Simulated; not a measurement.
## Si9CO18: course of a relaxation

Level of theory: DFT PBE, scalar-relativistic, plane waves, PAW. (420 eV cutoff, 2×2×2 k-mesh, shifted by half a step, Gaussian smearing of 0.01 eV, no spin polarisation)

What was changed: C interstitial, charge +2, atoms relaxed at the host's cell.

In a supercell of 28 atoms the defect feels its periodic images.

Spin polarisation was left out.

Command:

```bash
dft run input.yaml --threads 4 --pin off --max-ram 10240MiB --backend cpu --events-out ev --progress --plain --runs-dir out
```

Input:

```yaml
crystal:
  lattice:
    - [-2.5092161122, 4.3460897935, -5.50949995]
    - [5.0184322244, 0.0, -5.50949995]
    - [-2.5092161122, -4.3460897935, -5.50949995]
  atoms:
    - { symbol: Si, position: [0.8704702576, 0.38959797, 0.3976425494] }
    - { symbol: Si, position: [0.5412337498, 0.0635380981, 0.0604776288] }
    - { symbol: Si, position: [0.1991505541, 0.7325838837, 0.7695671055] }
    - { symbol: Si, position: [0.5150772523, 0.5031436008, 0.9835322627] }
    - { symbol: Si, position: [0.176192031, 0.1750208997, 0.6519499362] }
    - { symbol: Si, position: [0.8424520487, 0.8295648722, 0.3143602797] }
    - { symbol: Si, position: [0.2787326483, 0.7802201749, 0.2538177779] }
    - { symbol: Si, position: [0.9568905464, 0.4183825452, 0.9631933468] }
    - { symbol: Si, position: [0.6181834275, 0.0913108166, 0.6188352918] }
    - { symbol: O, position: [0.9304422699, 0.3221799121, 0.194573933] }
    - { symbol: O, position: [0.588613298, 0.0044217937, 0.854735474] }
    - { symbol: O, position: [0.2083609276, 0.687319693, 0.5242918812] }
    - { symbol: O, position: [0.7483833707, 0.4897964248, 0.9092445355] }
    - { symbol: O, position: [0.4092610965, 0.1472241218, 0.5626683555] }
    - { symbol: O, position: [0.071869597, 0.8405608831, 0.2016098661] }
    - { symbol: O, position: [0.7866742419, 0.6298904332, 0.3545738916] }
    - { symbol: O, position: [0.4572560339, 0.2978498436, 0.0355508678] }
    - { symbol: O, position: [0.1188367677, 0.96323389, 0.7189141097] }
    - { symbol: O, position: [0.4247059561, 0.5943737069, 0.1777892382] }
    - { symbol: O, position: [0.1104847988, 0.262373663, 0.8436262993] }
    - { symbol: O, position: [0.7695937025, 0.9214273365, 0.5082783841] }
    - { symbol: O, position: [0.7315592892, 0.9896541066, 0.1469611022] }
    - { symbol: O, position: [0.4146755376, 0.654905105, 0.8047774384] }
    - { symbol: O, position: [0.0678584985, 0.317983179, 0.4811141232] }
    - { symbol: O, position: [0.3706348529, 0.9572440056, 0.2213052564] }
    - { symbol: O, position: [0.0497690056, 0.61366638, 0.9174752431] }
    - { symbol: O, position: [0.6999218258, 0.2870489301, 0.5529400534] }
    - { symbol: C, position: [1.041342617, 0.6292988266, 0.5644165786] }
  host:
    lattice:
      - [5.0184322244, 0.0, 0.0]
      - [-2.5092161122, 4.3460897935, 0.0]
      - [0.0, 0.0, 5.50949995]
    atoms:
      - { symbol: Si, position: [0.0, 0.4764209157, 0.3333333333] }
      - { symbol: Si, position: [0.5235790843, 0.5235790843, 0.0] }
      - { symbol: Si, position: [0.4764209157, 0.0, 0.6666666667] }
      - { symbol: O, position: [0.1583702947, 0.7439649869, 0.5389839658] }
      - { symbol: O, position: [0.5855946922, 0.8416297053, 0.8723172991] }
      - { symbol: O, position: [0.2560350131, 0.4144053078, 0.2056506324] }
      - { symbol: O, position: [0.4144053078, 0.2560350131, 0.7943493676] }
      - { symbol: O, position: [0.8416297053, 0.5855946922, 0.1276827009] }
      - { symbol: O, position: [0.7439649869, 0.1583702947, 0.4610160342] }
total_charge: 2
basis:
  ecutwfc: 420
  xc_grid: 2
kpoints:
  mp_grid: { grid: [2, 2, 2], shift: [0.5, 0.5, 0.5] }
hamiltonian:
  xc: pbe
scf:
  occupations: { method: gaussian, width: 0.01 }
output:
  forces: true
  stress: false
  eigenvalues: true
  charged_corrections:
    defect_position: [0.94444444, 0.61111111, 0.61111111]
    epsilon: [[4.5616, 0.0, 0.0], [0.0, 4.5616, 0.0], [0.0, 0.0, 4.791]]
  write_density: true
  write_potential: true
  elf: true
  volumetric_format: npy
relax:
  adjacent_minimum: "off"
  f_tol: 0.025
  max_steps: 45
```

F is the free energy.

Steps:

```
step F − F(1) (eV) largest force component (eV/Å)
   1         0.0000                           3.718
   2        -0.4464                           2.530
   3        -0.9593                           4.036
   4        -1.0843                           2.743
   5        -1.2349                           1.202
   6        -1.4273                           0.587
   7        -1.5720                           0.682
   8        -1.7654                           0.823
   9        -2.0354                           0.878
  10        -2.1786                           0.470
  11        -2.2700                           0.531
  12        -2.3012                           0.371
  13        -2.3117                           0.398
  14        -2.3145                           0.312
  15        -2.3320                           0.111
  16        -2.3351                           0.043
  17        -2.3355                           0.019
```

Relaxed structure:

```cif
data_structure
_symmetry_space_group_name_H-M 'P 1'
_symmetry_Int_Tables_number 1
_cell_length_a 7.4525
_cell_length_b 7.4525
_cell_length_c 7.4525
_cell_angle_alpha 71.348
_cell_angle_beta 71.348
_cell_angle_gamma 71.348
_cell_volume 360.50
loop_
_atom_site_label
_atom_site_type_symbol
_atom_site_fract_x
_atom_site_fract_y
_atom_site_fract_z
_atom_site_occupancy
Si1 Si 0.87492 0.38217 0.39815 1
Si2 Si 0.54297 0.05869 0.03225 1
Si3 Si 0.14693 0.77397 0.91141 1
Si4 Si 0.51850 0.48766 0.99669 1
Si5 Si 0.17941 0.18231 0.65563 1
Si6 Si 0.82967 0.83728 0.29407 1
Si7 Si 0.29976 0.75725 0.23229 1
Si8 Si 0.95658 0.42858 0.96257 1
Si9 Si 0.62240 0.09001 0.59726 1
O1 O 0.94192 0.32055 0.19085 1
O2 O 0.60022 0.99359 0.83041 1
O3 O 0.19520 0.70211 0.49357 1
O4 O 0.74821 0.47489 0.90794 1
O5 O 0.41138 0.13232 0.55117 1
O6 O 0.09021 0.80310 0.15881 1
O7 O 0.79856 0.62108 0.36400 1
O8 O 0.45921 0.28976 0.02000 1
O9 O 0.10077 0.98181 0.76390 1
O10 O 0.44514 0.55133 0.21050 1
O11 O 0.13248 0.30013 0.82427 1
O12 O 0.79020 0.93667 0.47030 1
O13 O 0.73663 0.97954 0.11871 1
O14 O 0.37881 0.67366 0.87189 1
O15 O 0.06469 0.31479 0.48829 1
O16 O 0.37172 0.94761 0.18798 1
O17 O 0.01069 0.64009 0.92375 1
O18 O 0.69591 0.28823 0.54140 1
C1 C 0.05553 0.64463 0.59017 1
```

The run converged. The run took 2.2 min on 4 threads of Arm Neoverse V1, on a shared host, peak memory 0.88 GiB.